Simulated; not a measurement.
# TaNO and a variant

Base: a structure deposited in the COD, ions relaxed with PBE at fixed cell.

```
Ta N O
1.0
     6.49310   -1.94545    0.00000
     6.49310    1.94545    0.00000
    -2.01263    0.00000    6.41719
Ta N O
4 4 4
Direct
  0.60279 0.60279 0.20760
  0.39721 0.39721 0.79240
  0.31029 0.31029 0.19477
  0.68971 0.68971 0.80523
  0.75950 0.75950 0.14821
  0.24050 0.24050 0.85179
  0.44546 0.44546 0.13675
  0.55454 0.55454 0.86325
  0.13382 0.13382 0.21104
  0.86618 0.86618 0.78896
  0.35975 0.35975 0.49327
  0.64025 0.64025 0.50673
```

Atoms are numbered from 1 in the order listed; like atoms form one site, named after its first atom.

The numbers come from a DFT calculation (PBE, plane waves and PAW, scalar-relativistic, 420 eV cutoff, Γ-centred 8×8×5 k-points, Fermi–Dirac smearing 0.02 eV).

(1) Variant: z compressed by 1 %, ions relaxed. What happens to the gradients (10²¹ V/m²)?

Answers

(1) 

```json
{"site": "Ta1", "atoms": "1, 2", "V_zz base": "-5.77", "η base": "0.34", "V_zz variant": "-6.34", "η variant": "0.51"}
{"site": "Ta3", "atoms": "3, 4", "V_zz base": "13.72", "η base": "0.16", "V_zz variant": "14.84", "η variant": "0.38"}
{"site": "N5", "atoms": "5, 6", "V_zz base": "-0.54", "η base": "0.34", "V_zz variant": "-0.54", "η variant": "0.22"}
{"site": "N7", "atoms": "7, 8", "V_zz base": "-1.91", "η base": "0.80", "V_zz variant": "-1.85", "η variant": "0.93"}
{"site": "O9", "atoms": "9, 10", "V_zz base": "-2.76", "η base": "0.84", "V_zz variant": "-2.90", "η variant": "0.79"}
{"site": "O11", "atoms": "11, 12", "V_zz base": "1.24", "η base": "0.57", "V_zz variant": "0.94", "η variant": "0.74"}
```

The largest change of V_zz is on Ta3, from 13.72 to 14.84. The whole tensor moves most on Ta1, by 4.17 along its most changed direction. In per cent, |V_zz| changes by +8 to +10 on Ta, -3 to +1 on N, -24 to +5 on O (all sites that start above 0.5). Where |V_zz| stays above 0.1 and the axes keep their order, η moves most on Ta3, from 0.16 to 0.38. On Ta1 V_xx and V_yy change places (or their axes turn by over 50°), so the two values of η hide a larger change.

Without spin–orbit coupling the gradients at and beside Ta can be off by some per cent, at some sites by more. With these PAW files V_zz is typically within 2 to 3 % of all-electron values, but misses above 10 % occur on Ta.
For the base: At this cell the principal stresses reach 5 GPa in size with PBE, which can matter for small gradients.
For the variant: At this changed cell the PBE pressure is 6 GPa.

Of two timed runs behind this (inputs of 12 atoms), the shorter needed 31 s of wall time and the longer 33 s, on 4 threads of Intel Xeon 6975P-C (Granite Rapids). Launch command: `dft run input.yaml --threads 4 --pin off --max-ram 8192MiB --backend cpu --events-out ev --progress --plain --runs-dir out`. The hosts were shared, so the times are rough. The program was a development build.
